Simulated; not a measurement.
Debugging an equation of state with a fit of CdO, space group Fm-3m (the Python package of the program (0.2.0)).

`cdo.py`:
```python
# -*- coding: utf-8 -*-
import dft as az
import numpy as np
from scipy.optimize import curve_fit

vectors0 = np.array([
    [0.0, 2.3495, 2.3495],
    [2.3495, 0.0, 2.3495],
    [2.3495, 2.3495, 0.0],
])
sites = [
    ("Cd", (0.0, 0.0, 0.0)),
    ("O", (0.5, 0.5, 0.5)),
]


def build(cell):
    crystal = az.Crystal(lattice=az.Lattice.of(cell))
    for symbol, position in sites:
        crystal = crystal.atom(symbol, position)
    return crystal

def vinet(v, e0, v0, b0, b1):
    eta = (v / v0) ** (1 / 3)
    return e0 + 2 * b0 * v0 / (b1 - 1) ** 2 * (2 - (5 + 3 * b1 * (eta - 1) - 3 * eta) * np.exp(-1.5 * (b1 - 1) * (eta - 1)))

volumes, energies = [], []
for scale in np.linspace(0.9, 1.1, 9):
    cell = vectors0 * scale ** (1 / 3)
    calculation = build(cell).calculation().occupations(az.OccupationsMethod.FIXED).basis(500).kpoints(7, 7, 7)
    rep = calculation.run(threads=1).report
    volumes.append(abs(np.linalg.det(cell)) / len(sites))
    energies.append(rep["free_energy_ev"] / len(sites))
    print(f"V = {volumes[-1]:8.4f} A^3/atom  F = {energies[-1]:.5f} eV/atom")

guess = (min(energies), volumes[int(np.argmin(energies))], 0.5, 4.5)
(e0, v0, b0, b1), _ = curve_fit(vinet, np.array(volumes), np.array(energies), p0=guess, maxfev=20000)
print(f"Vinet fit: V0 = {v0:.4f} A^3/atom, B0 = {160.21766 * b0:.1f} GPa, B1 = {b1:.2f}")
print("largest residual", round(1000 * float(np.abs(vinet(np.array(volumes), e0, v0, b0, b1) - energies).max()), 3), "meV/atom")
```

```console
$ python cdo.py
RunWarning: iter 1: σ=0 fill of 13 bands saw a band overlap (occupied 14.8572 eV > unoccupied 14.7604 eV) — on an unconverged iterate often a transient of an unconverged empty band; one that stands [...]
RunWarning: the bands overlap at the fill by count (13 filled at each k-point of a channel): the highest filled level, 14.881661 eV at k-index 3, stands 0.1121 eV over the lowest empty one, 14.769515 [...]
V =  11.6726 A^3/atom  F = -4410.58804 eV/atom
V =  11.9969 A^3/atom  F = -4410.63555 eV/atom
V =  12.3211 A^3/atom  F = -4410.67117 eV/atom
V =  12.6454 A^3/atom  F = -4410.69645 eV/atom
V =  12.9696 A^3/atom  F = -4410.71275 eV/atom
V =  13.2938 A^3/atom  F = -4410.72123 eV/atom
V =  13.6181 A^3/atom  F = -4410.72291 eV/atom
V =  13.9423 A^3/atom  F = -4410.71866 eV/atom
V =  14.2666 A^3/atom  F = -4410.70927 eV/atom
Vinet fit: V0 = 13.5410 A^3/atom, B0 = 126.0 GPa, B1 = 4.88
largest residual 0.009 meV/atom
```
(Warnings from the package without file and line, shortened, repeats left out.)

The script ran to its end, but the result can't be trusted. Why?

The fault: fixed occupations, though the bands overlap at this level of theory. The change:

```diff
--- before
+++ after
@@ -29,3 +29,3 @@
     cell = vectors0 * scale ** (1 / 3)
-    calculation = build(cell).calculation().occupations(az.OccupationsMethod.FIXED).basis(500).kpoints(7, 7, 7)
+    calculation = build(cell).calculation().occupations("fermi_dirac", width=0.1).basis(500).kpoints(7, 7, 7)
     rep = calculation.run(threads=1).report
```

The mended script runs so:

```console
$ python cdo.py
V =  11.6726 A^3/atom  F = -4410.58973 eV/atom
V =  11.9969 A^3/atom  F = -4410.63743 eV/atom
V =  12.3211 A^3/atom  F = -4410.67323 eV/atom
V =  12.6454 A^3/atom  F = -4410.69869 eV/atom
V =  12.9696 A^3/atom  F = -4410.71515 eV/atom
V =  13.2938 A^3/atom  F = -4410.72378 eV/atom
V =  13.6181 A^3/atom  F = -4410.72561 eV/atom
V =  13.9423 A^3/atom  F = -4410.72151 eV/atom
V =  14.2666 A^3/atom  F = -4410.71226 eV/atom
Vinet fit: V0 = 13.5489 A^3/atom, B0 = 125.8 GPa, B1 = 4.88
largest residual 0.009 meV/atom
```

Absolute energies stand on the zero of these potentials, so only differences at equal settings mean something. For a metal this k-point mesh is coarse: on a finer one energies can move by several to tens of meV an atom and pressures by half a GPa or more, differences at one mesh by less. No functional is typed, so the default, PBE, holds. The structure is a deposited one; some such entries were measured under pressure or heat, so a shift against it needn't be the functional's error alone. It ran for 5.9 s on 1 thread of Arm Neoverse V2 (shared host), peak memory 0.37 GiB.

(A comment or docstring line of the script was reworded after the run, the code is as it ran; lines on the test bed's own set-up are left out of the output.)
